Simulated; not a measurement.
# SnAs (Fm-3m): a series of runs

One crystal, SnAs, is run at these levels: revPBE+D4, r2SCAN+rVV10, PBE+D4, exchange-only PBE; tasks: single point, density of states, optical spectrum, projected density of states.

Program: an electronic-structure code. These are calculated values, not measurements. Logs are shortened: lines on timing, memory, paths and dates and some standing lists are left out, and cuts for length are marked.

## Step 1: Starting point

The structure is cubic, space group Fm-3m (No. 225). Conventional cell: a = 5.681 Å, b = 5.681 Å, c = 5.681 Å, α = 90.00°, β = 90.00°, γ = 90.00°. Sn (site symmetry m-3m) is surrounded by 6 As at 2.84 Å. As (site symmetry m-3m) has 6 Sn at 2.84 Å as nearest neighbours.

## Step 2: Single point, revPBE+D4, 22.92 Å³/atom

Contents of input.yaml:

```yaml
crystal:
  lattice:
    - [0.0, 2.8405, 2.8405]
    - [2.8405, 0.0, 2.8405]
    - [2.8405, 2.8405, 0.0]
  atoms:
    - { symbol: Sn, position_ang: [0.0, 0.0, 0.0] }
    - { symbol: As, position_ang: [2.8405, 2.8405, 2.8405] }
hamiltonian:
  xc: revpbe
  pseudopotentials: { kind: paw, level: accurate }
  dispersion: d4
kpoints:
  mp_grid: { grid: [8, 8, 8] }
scf:
  occupations: { method: fermi_dirac, width: 0.1 }
output:
  forces: true
  stress: true
  eigenvalues: true
```

Potentials or basis: built-in PAW earlier set.

The run is started by

```sh
> dft run input.yaml --threads 1 --pin off --max-ram 2560MiB --backend cpu --events-out ev --progress --plain --runs-dir out
```

The program printed:

```text
Warning: RAYON_NUM_THREADS=1 ignored (pool sized by the plan → 1); use --threads N
Engine: dft, aarch64-unknown-linux-gnu
Pseudopotentials: kind: paw, level: accurate
Pseudopotential: Sn, paw, valence charge 22, recommended cutoff 770 eV (high), Sn.paw
Pseudopotential: As, paw, valence charge 15, recommended cutoff 580 eV (normal), As.paw#accurate
Functional definition: revPBE
  parameter kappa = 1.245
  parameter beta = 0.06672455060314922
  exchange = pbe_x(kappa = kappa, mu = beta*pi^2/3)
  correlation = pbe_c(beta = beta)
Crystal: 2 atoms, lattice volume = 45.837 Å³
Basis set: ecut = 770 eV, 2229 PW (Γ), exchange–correlation on 80×80×80 points (8 copies of the dense FFT grid, shifted against one another)
Bands: 23, of which v1, the nominal top of the filled ones, is band 19 counted from 1 (18 counted from 0)
Symmetry: 48 space group operations
Space group: Fm-3m (ITA 225), of the structure as read, at distance tolerance 3.6e-5 Å
k-points: 29 of 512
Non-local potential: Sn, projectors of the file, l = 0: 3, l = 1: 3, l = 2: 3, l = 3: 2
Non-local potential: As, projectors of the file, l = 0: 3, l = 1: 3, l = 2: 3, l = 3: 2, l = 4: 1
PAW form: soft (Blöchl's): semilocal exchange-correlation on the pseudo side does not see the compensation charge
PAW frozen core: Sn, regenerated for the run's functional, and the local potential with it (the file was generated under x = pbe(κ = 0.804, μ = 0.2195149727645171), c = pbe(β = 0.06672455060314922))
PAW frozen core: As, regenerated for the run's functional, and the local potential with it (the file was generated under x = pbe(κ = 0.804, μ = 0.2195149727645171), c = pbe(β = 0.06672455060314922))
PAW one-centre angular grid: Sn, 590 points (default); XC on 64 Gauss nodes
PAW one-centre angular grid: As, 590 points (default); XC on 64 Gauss nodes
Initial density: superposition of atomic densities (chi_scale 0.1, normalization cell, long waves kept (reshape's long-wave potential 0.00 eV rms))
Initial wavefunctions: pseudopotential atomic-orbital guess
Functional: x = revpbe(κ = 1.245, μ = 0.2195149727645171), c = pbe(β = 0.06672455060314922)
SCF iter   1: F=—  HF=-14593.267483 eV  |F-HF|=—  |Δ(HF+E_count)|=         —  Δρ=2.22e-2  dr2=1.49e-1  ethr=3.10e-3  ⟨swp⟩=5.4  Hψ=2792  notcnv=0
preconditioner: auto → Kerker (q_TF=auto, 2.633 Å⁻¹)  [metal: Δε(μ)=0.018 eV  Ē_g=18.515 eV  σ=0.100 eV  W_gap=0.04  n_scr=14 (ndim 8)  ℏωp=23.9 eV  f_vac=0.000  D(μ)=0.95/eV (n_scr^D=8)]
SCF iter   2: F=—  HF=-14593.253949 eV  |F-HF|=—  |Δ(HF+E_count)|=   1.35e-2  Δρ=1.36e-2  dr2=6.32e-2  ethr=4.03e-4  ⟨swp⟩=1.4  Hψ=914  notcnv=0
SCF iter   3: F=—  HF=-14593.253563 eV  |F-HF|=—  |Δ(HF+E_count)|=   3.85e-4  Δρ=2.54e-3  dr2=2.88e-3  ethr=1.71e-4  ⟨swp⟩=1.0  Hψ=667  notcnv=0
SCF iter   4: F=—  HF=-14593.254861 eV  |F-HF|=—  |Δ(HF+E_count)|=   1.30e-3  Δρ=1.11e-3  dr2=5.26e-4  ethr=7.79e-6  ⟨swp⟩=2.0  Hψ=1077  notcnv=0
SCF iter   5: F=—  HF=-14593.255302 eV  |F-HF|=—  |Δ(HF+E_count)|=   4.41e-4  Δρ=3.35e-4  dr2=5.59e-5  ethr=1.42e-6  ⟨swp⟩=2.0  Hψ=801  notcnv=0
SCF iter   6: F=—  HF=-14593.255353 eV  |F-HF|=—  |Δ(HF+E_count)|=   5.14e-5  Δρ=1.24e-4  dr2=1.03e-5  ethr=1.51e-7  ⟨swp⟩=2.0  Hψ=1118  notcnv=0
SCF iter   7: F=—  HF=-14593.255360 eV  |F-HF|=—  |Δ(HF+E_count)|=   6.87e-6  Δρ=2.41e-5  dr2=1.30e-7  ethr=2.78e-8  ⟨swp⟩=2.0  Hψ=949  notcnv=0
SCF iter   8: F=-14593.255360 eV  HF=-14593.255360 eV  |F-HF|=4.98e-9  |Δ(HF+E_count)|=   7.53e-8  Δρ=4.46e-6  dr2=5.29e-9  ethr=2.70e-10  ⟨swp⟩=5.9  Hψ=2695  notcnv=0
SCF 1 converged in 8 iterations: F = -14593.255360 eV  dr2 = 5.29e-9
SCF converged after 8 iterations
Free energy (F): -14593.255360 eV
Harris-Foulkes:  -14593.255360 eV  (|F-HF|=4.98e-9)
Internal energy: -14593.224680 eV  (E = F + TS)
E sigma→0 (E₀):  -14593.240020 eV
Entropy (-TS):   -0.030680 eV (-15.340 meV/atom)
Fermi energy:    12.480251 eV
--- Per-component energies (eV) ---
  E_band       = -929.241027
  E_kinetic    = 1001.033941
  E_local      = -7879.948884  (includes V_loc(G=0)·N_el)
  E_nonlocal   = 918.479959
  E_hartree    = 3088.475048
  E_xc         = -507.583620
  E_vxc        = -382.467895  (∫ρ·V_xc dr)
  E_paw        = -6180.681757  (= ΣΔE_a, less E_core_relax)
  E_vpaw       = -763.283536  (= ΣTr[D̂ρ^β], less what the cores' own moments, if any, meet on the grid)
  E_core_relax = -0.000078  (the energy of the cores' relaxation)
  E_aug_tail   = -0.000042  (compensation charges beyond the density's cutoff)
  E_ewald      = -5031.246414
  E_disp       = -1.502511  (pairwise vdW)
  E_core_change = -0.250322  (= ΣΔE_core)
  E_smearing   = -0.030680  (= −TS)
  E_closure    = 0.000000  (closes the sum)
  Σ components = -14593.255360   (vs F -14593.255360, Δ=0.00e0)
--- Forces (eV/Å), atoms counted from 1 ---
  atom   1  Sn    -0.00000000    -0.00000000    -0.00000000
  atom   2  As     0.00000000    -0.00000000     0.00000000
  max |Σ_I F_I| component: 1.34e-28 eV/Å
--- Stress (GPa, compression-positive) ---
        0.936639       0.000000      -0.000000
        0.000000       0.936639      -0.000000
       -0.000000       0.000000       0.936639
  P = ⅓ Tr σ = 0.9366 GPa (9.366 kbar)
--- Band table (eV; the first three rows and the last of 29) ---
  k-point 0: bands = ["-117.1117", "-72.8823", "-72.8823", "-72.8823", "-23.0068", "-23.0068", "-23.0007", "-23.0007", "-23.0007", "-9.1253", "-9.1253", "-9.1182", "-9.1182", "-9.1182", "-0.8297", "10.0866", "11.3839", "11.3839", "11.3839", "18.1416", "18.1416", "18.1416", "18.5307"]
  k-point 1: bands = ["-117.1117", "-72.8823", "-72.8823", "-72.8823", "-23.0067", "-23.0067", "-23.0006", "-23.0005", "-23.0005", "-9.1275", "-9.1275", "-9.1177", "-9.1151", "-9.1151", "-0.6385", "8.6219", "11.4051", "11.4051", "12.4660", "17.0656", "17.0656", "17.1348", "18.6099"]
  k-point 2: bands = ["-117.1117", "-72.8823", "-72.8823", "-72.8823", "-23.0065", "-23.0065", "-23.0004", "-23.0002", "-23.0002", "-9.1338", "-9.1338", "-9.1166", "-9.1066", "-9.1066", "-0.0818", "6.6230", "11.5033", "11.5033", "13.2708", "15.5552", "15.5552", "16.0467", "19.1588"]
  k-point 28: bands = ["-117.1117", "-72.8824", "-72.8824", "-72.8823", "-23.0070", "-23.0060", "-23.0000", "-23.0000", "-22.9989", "-9.1633", "-9.1256", "-9.1084", "-9.1084", "-9.0833", "2.1159", "5.4219", "7.5609", "7.5609", "13.4695", "14.7726", "18.5355", "18.5355", "21.5951"]
```

It took 3.8 s on 1 thread of Arm Neoverse V2, shared host; peak memory 0.4 GiB.

What came out:

- Free energy: -14593.2554 eV
- Pressure: 0.9 GPa
- Band gap on the k mesh: none (metal or under the smearing width)

Caveat: pairwise dispersion overbinds metals, which lowers pressure and volume; the PAW data sets come from PBE, with cores solved anew for the run's functional, which leaves a small shift of forces and pressure.

## Step 3: Density of states, r2SCAN+rVV10

Contents of input.yaml:

```yaml
crystal:
  lattice:
    - [0.0, 2.8405, 2.8405]
    - [2.8405, 0.0, 2.8405]
    - [2.8405, 2.8405, 0.0]
  atoms:
    - { symbol: Sn, position: [0.0, 0.0, 0.0] }
    - { symbol: As, position: [0.5, 0.5, 0.5] }
hamiltonian:
  xc: r2scan
  pseudopotentials: { kind: paw, source: dft }
  dispersion: rvv10
kpoints:
  mp_grid: { grid: [8, 8, 8] }
scf:
  occupations: { method: gaussian, width: 0.01 }
  n_extra_bands: 6
output:
  forces: true
  stress: true
  eigenvalues: true
  dos: { projected: false, de: 0.05, nscf_kmesh: { grid: [12, 12, 12] } }
```

Potentials or basis: built-in PAW earlier set.

The run is started by

```sh
> dft run input.yaml --threads 1 --pin off --max-ram 2560MiB --backend cpu --events-out ev --progress --plain --runs-dir out
```

It took 14 s on 1 thread of Arm Neoverse V2, shared host; peak memory 0.63 GiB.

Results (log left out):

- Free energy: -14600.9072 eV
- Pressure: 1.8 GPa
- Density of states at the Fermi level: 0.68 states/eV per cell

Levels at points of the mesh, in eV from the Fermi level:
```tsv
k point	band 14	band 15	band 16	band 17	band 18	band 19	band 20	band 21	band 22	band 23
(0.00, 0.00, 0.00)	-22.34	-13.98	-2.26	-1.31	-1.31	-1.31	5.92	5.92	5.92	6.39
(0.00, 0.00, -0.50)	-22.32	-11.74	-8.95	-0.79	-0.79	1.20	1.45	1.45	2.80	10.65
(0.00, -0.50, -0.50)	-22.31	-11.10	-6.27	-5.60	-3.64	-3.64	2.98	8.18	8.18	9.90
```

States per cell in windows of 1 eV (zero at the Fermi level; states under -8 eV left out):
| from (eV) | total |
| --- | --- |
| -8.0 | 0.89 |
| -7.0 | 0.47 |
| -6.0 | 0.49 |
| -5.0 | 0.70 |
| -4.0 | 1.11 |
| -3.0 | 1.12 |
| -2.0 | 1.14 |
| -1.0 | 0.62 |
| 0.0 | 0.85 |
| 1.0 | 0.38 |
| 2.0 | 1.05 |
| 3.0 | 1.12 |
| 4.0 | 1.08 |
| 5.0 | 1.36 |
| 6.0 | 1.22 |
| 7.0 | 1.28 |

Caveat: the PAW data sets come from PBE, with cores solved anew for the run's functional, which leaves a small shift of forces and pressure.

## Step 4: Optical spectrum, PBE+D4 (volume scaled by 0.88)

Contents of input.yaml:

```yaml
crystal:
  lattice: { a: 5.44401124, b: 5.44401124, c: 5.44401124, alpha: 90.0, beta: 90.0, gamma: 90.0 }
  space_group: 225
  reduce_to_primitive: true
  atoms:
    - { symbol: Sn, wyckoff: "4a", position: [0.0, 0.0, 0.0] }
    - { symbol: As, wyckoff: "4b", position: [0.5, 0.0, 0.0] }
hamiltonian:
  xc: pbe
  pseudopotentials: { kind: nc, accuracy: stringent }
  dispersion: d4
kpoints:
  mp_grid: { grid: [8, 8, 8] }
scf:
  occupations: { method: fermi_dirac, width: 0.05 }
  n_extra_bands: 12
output:
  eigenvalues: true
  optics: { e_range: [0, 14], sigma: 0.1, nscf_kmesh: { grid: [11, 11, 11] } }
  write_density: true
  write_potential: true
  elf: true
  volumetric_format: npy
```

Potentials or basis: PseudoDojo stringent (PBE files).

The run is started by

```sh
> dft run input.yaml --threads 1 --pin off --max-ram 2560MiB --backend cpu --events-out ev --progress --plain --runs-dir out
```

The program printed:

```text
Warning: RAYON_NUM_THREADS=1 ignored (pool sized by the plan → 1); use --threads N
crystal.space_group: 225 is read as Fm-3m: the typed cell holds Sn4As4 (Sn 4a, As 4b). Least distances (Å): Sn–Sn 3.849, Sn–As 2.722, As–As 3.849
crystal.space_group generates its sites in this order, which a site index counts, at these fractional coordinates of the primitive cell where crystal.reduce_to_primitive is true, and else of the cell that is read (crystal.supercell repeats the list replica by replica, and crystal.defects acts on that): 0: Sn [0.000000, 0.000000, 0.000000]; 1: As [0.500000, 0.500000, 0.500000];
scf.n_extra_bands = 12 over 23 filled bands (N_el = 45.0): the run solves 35 bands
[... 1 set-up line as earlier in the session ...]
Pseudopotentials: kind: nc
Pseudopotential: Sn, nc, valence charge 22, recommended cutoff 1387.780699 eV (normal), Sn.nc.paw (PseudoDojo's, or run here from an input of PseudoDojo's; its table is named by hamiltonian.pseudopotentials.accuracy)
Pseudopotential: As, nc, valence charge 23, recommended cutoff 1414.992085 eV (normal), As.nc.paw (PseudoDojo's, or run here from an input of PseudoDojo's; its table is named by hamiltonian.pseudopotentials.accuracy)
Functional definition: PBE
  parameter kappa = 0.804
[... 3 set-up lines as earlier in the session ...]
Crystal: 2 atoms, lattice volume = 40.336 Å³
Basis set: ecut = 1414.992085 eV, 4909 PW (Γ)
Bands: 35, of which v1, the nominal top of the filled ones, is band 23 counted from 1 (22 counted from 0)
[... 1 set-up line as earlier in the session ...]
Space group: Fm-3m (ITA 225), of the structure as read, at distance tolerance 3.4e-5 Å
k-points: 29 of 512
Non-local potential: Sn, projectors of the file, l = 0: 2, l = 1: 2, l = 2: 2
Non-local potential: As, projectors of the file, l = 0: 2, l = 1: 2, l = 2: 2
[... 2 set-up lines as earlier in the session ...]
Functional: x = pbe(κ = 0.804, μ = 0.2195149727645171), c = pbe(β = 0.06672455060314922)
SCF iter   1: F=—  HF=-14336.445840 eV  |F-HF|=—  |Δ(HF+E_count)|=         —  Δρ=3.25e-2  dr2=2.33e-1  ethr=3.10e-3  ⟨swp⟩=8.3  Hψ=5541  notcnv=0  defer=36
preconditioner: auto → none  [insulator: Δε(μ)=0.358 eV  Ē_g=25.730 eV  σ=0.050 eV  W_gap=0.51  n_scr=14 (ndim 8)  ℏωp=25.5 eV  f_vac=0.000  D(μ)=1.17/eV (n_scr^D=8)  ε∞_Penn≈2.0]
SCF iter   2: F=—  HF=-14336.392119 eV  |F-HF|=—  |Δ(HF+E_count)|=   5.37e-2  Δρ=1.24e-2  dr2=3.71e-2  ethr=5.19e-4  ⟨swp⟩=3.2  Hψ=2131  notcnv=0  defer=177
SCF iter   3: F=—  HF=-14336.391236 eV  |F-HF|=—  |Δ(HF+E_count)|=   8.83e-4  Δρ=3.84e-3  dr2=4.94e-3  ethr=8.24e-5  ⟨swp⟩=2.2  Hψ=1342  notcnv=0  defer=178
SCF iter   4: F=—  HF=-14336.390373 eV  |F-HF|=—  |Δ(HF+E_count)|=   8.63e-4  Δρ=9.04e-4  dr2=1.38e-4  ethr=1.10e-5  ⟨swp⟩=2.2  Hψ=1321  notcnv=0  defer=178
SCF iter   5: F=—  HF=-14336.390315 eV  |F-HF|=—  |Δ(HF+E_count)|=   5.76e-5  Δρ=1.62e-4  dr2=2.44e-6  ethr=3.06e-7  ⟨swp⟩=2.7  Hψ=1506  notcnv=0  defer=178
SCF iter   6: F=—  HF=-14336.389978 eV  |F-HF|=—  |Δ(HF+E_count)|=   3.37e-4  Δρ=4.67e-5  dr2=1.69e-7  ethr=5.42e-9  ⟨swp⟩=2.4  Hψ=1404  notcnv=0  defer=178
SCF iter   7: F=-14336.389978 eV  HF=-14336.389978 eV  |F-HF|=2.20e-10  |Δ(HF+E_count)|=   1.13e-7  Δρ=4.98e-6  dr2=3.01e-9  ethr=2.22e-10  ⟨swp⟩=11.7  Hψ=5384  notcnv=0
SCF 1 converged in 7 iterations: F = -14336.389978 eV  dr2 = 3.01e-9
NSCF: frozen V_eff on 56 k-points
Optics k sum: 0 of 56 k-points
Optics k sum: 3 of 56 k-points
Optics k sum: 6 of 56 k-points
Optics k sum: 9 of 56 k-points
Optics k sum: 12 of 56 k-points
Optics k sum: 14 of 56 k-points
[... 76 lines left out ...]
Optics k sum: 54 of 56 k-points
Optics k sum: 56 of 56 k-points
SCF converged after 7 iterations
Free energy (F): -14336.389978 eV
Harris-Foulkes:  -14336.389978 eV  (|F-HF|=2.20e-10)
Internal energy: -14336.381271 eV  (E = F + TS)
E sigma→0 (E₀):  -14336.385625 eV
Entropy (-TS):   -0.008707 eV (-4.353 meV/atom)
Fermi energy:    15.886180 eV
--- Per-component energies (eV) ---
  E_band       = -1827.695270
  E_kinetic    = 5811.134695
  E_local      = -13754.498666  (includes V_loc(G=0)·N_el)
  E_nonlocal   = -2270.425610
  E_hartree    = 4970.221676
  E_xc         = -1490.871908
  E_vxc        = -1554.345964  (∫ρ·V_xc dr)
  E_ewald      = -7600.895576
  E_disp       = -1.045882  (pairwise vdW)
  E_smearing   = -0.008707  (= −TS)
  E_closure    = 0.000000  (closes the sum)
  Σ components = -14336.389978   (vs F -14336.389978, Δ=0.00e0)
--- Band table (eV; the first three rows and the last of 29) ---
  k-point 0: bands = ["-169.4029", "-113.8235", "-112.7936", "-112.7936", "-112.7936", "-69.6081", "-69.6081", "-69.6081", "-19.8227", "-19.8227", "-19.8129", "-19.8129", "-19.8129", "-5.8534", "-5.8534", "-5.8395", "-5.8395", "-5.8395", "1.4218", "14.4134", "14.5822", "14.5822", "14.5822", "21.8935", "21.8935", "21.8935", "22.0972", "22.0972", "22.0972", "23.7990", "25.2377", "25.2377", "28.3857", "41.1416", "41.1416"]
  k-point 1: bands = ["-169.4029", "-113.8235", "-112.7936", "-112.7936", "-112.7936", "-69.6082", "-69.6081", "-69.6081", "-19.8224", "-19.8224", "-19.8128", "-19.8127", "-19.8127", "-5.8573", "-5.8573", "-5.8390", "-5.8346", "-5.8346", "1.6412", "12.1518", "14.6024", "14.6024", "16.3489", "20.7874", "20.7874", "20.7964", "22.1416", "22.4278", "22.4278", "25.5519", "26.8431", "26.8431", "29.4918", "38.4798", "38.4798"]
  k-point 2: bands = ["-169.4029", "-113.8235", "-112.7936", "-112.7936", "-112.7936", "-69.6083", "-69.6082", "-69.6082", "-19.8219", "-19.8219", "-19.8125", "-19.8120", "-19.8120", "-5.8688", "-5.8688", "-5.8382", "-5.8207", "-5.8207", "2.2854", "9.7595", "14.7073", "14.7073", "17.0823", "19.0889", "19.0889", "19.9116", "22.7100", "23.6630", "23.6630", "28.8573", "29.7293", "29.7293", "31.6245", "34.7360", "34.7360"]
  k-point 28: bands = ["-169.4029", "-113.8235", "-112.7936", "-112.7936", "-112.7936", "-69.6083", "-69.6083", "-69.6083", "-19.8228", "-19.8209", "-19.8118", "-19.8118", "-19.8096", "-5.9242", "-5.8563", "-5.8247", "-5.8247", "-5.7822", "5.0994", "8.3397", "10.1349", "10.1349", "17.1556", "18.4228", "21.9712", "21.9712", "26.1108", "26.1108", "30.3870", "30.7628", "31.3905", "31.3905", "31.9676", "33.8732", "36.7494"]
```

rho_z.tsv:

```text
# z_ang	rho[e/angstrom^3]
# format = dft-planar-average/11
# lattice	0.000000000	2.722005620	2.722005620
# lattice	2.722005620	0.000000000	2.722005620
# lattice	2.722005620	2.722005620	0.000000000
# sites	2
# site	50	0.000000000	0.000000000	0.000000000
# site	33	2.722005620	2.722005620	2.722005620
0.000000	1.716730e0
0.080198	1.714118e0
0.160396	1.696902e0
0.240594	1.639364e0
0.320791	1.513718e0
0.400989	1.315453e0
[... 40 lines left out ...]
3.689102	1.696902e0
3.769299	1.714118e0
```

v_z.tsv:

```text
# z_ang	v_es[eV]	v_tot[eV]
# format = dft-planar-average/11
# xc	pbe
# density_cutoff_ev	5659.96834
# datasets	Sn=:simpson_from_first_knot	As=:simpson_from_first_knot
# lattice	0.000000000	2.722005620	2.722005620
# lattice	2.722005620	0.000000000	2.722005620
# lattice	2.722005620	2.722005620	0.000000000
# sites	2
# site	50	0.000000000	0.000000000	0.000000000
# site	33	2.722005620	2.722005620	2.722005620
0.000000	-4.819074e0	-1.801392e1
0.080198	-4.498661e0	-1.764691e1
0.160396	-3.567230e0	-1.657990e1
0.240594	-2.112950e0	-1.491216e1
0.320791	-2.749846e-1	-1.280046e1
0.400989	1.770856e0	-1.043946e1
[... 40 lines left out ...]
3.689102	-3.567230e0	-1.657990e1
3.769299	-4.498661e0	-1.764691e1
```

Wall time 82 s (1 thread of Arm Neoverse V2, shared host); peak memory 0.95 GiB.

Results:

```
Free energy            : -14336.3900 eV
Band gap on the k mesh : none (metal or under the smearing width)
```

Levels at points of the mesh, in eV from the Fermi level:
```
             k point  band 19  band 20  band 21  band 22  band 23  band 24  band 25  band 26  band 27  band 28
  (0.00, 0.00, 0.00)   -14.46    -1.47    -1.30    -1.30    -1.30     6.01     6.01     6.01     6.21     6.21
 (0.00, 0.00, -0.50)   -11.88    -9.37    -0.77    -0.77     1.04     1.33     1.33     3.20    10.74    11.54
(0.00, -0.50, -0.50)   -11.04    -6.91    -5.40    -3.94    -3.94     2.30     8.77     8.77    10.53    12.63
```

Dielectric function (mean over the directions given):
```tsv
energy (eV)	real part	imaginary part
0.80	-120.52	0.00
1.40	-6.02	1.48
2.10	-21.92	56.47
2.80	-26.76	20.63
3.50	-16.68	9.19
4.20	-9.59	4.37
4.90	-4.42	6.29
5.60	-4.49	5.80
6.30	-4.87	6.47
7.00	-5.06	3.49
7.70	-4.47	2.84
8.40	-3.74	2.00
9.10	-3.03	1.46
9.80	-2.46	1.14
10.50	-2.06	0.95
11.20	-1.66	0.71
11.90	-1.37	0.64
12.60	-1.17	0.49
13.30	-0.90	0.38
14.00	-0.71	0.32
```

Caveat: spectra need much finer meshes, so this one isn't converged; independent-particle spectra lack excitons; the intraband (Drude) part of a metal's response may be missing; pairwise dispersion overbinds metals, which lowers pressure and volume.

(Continued in part 2 of 2.)
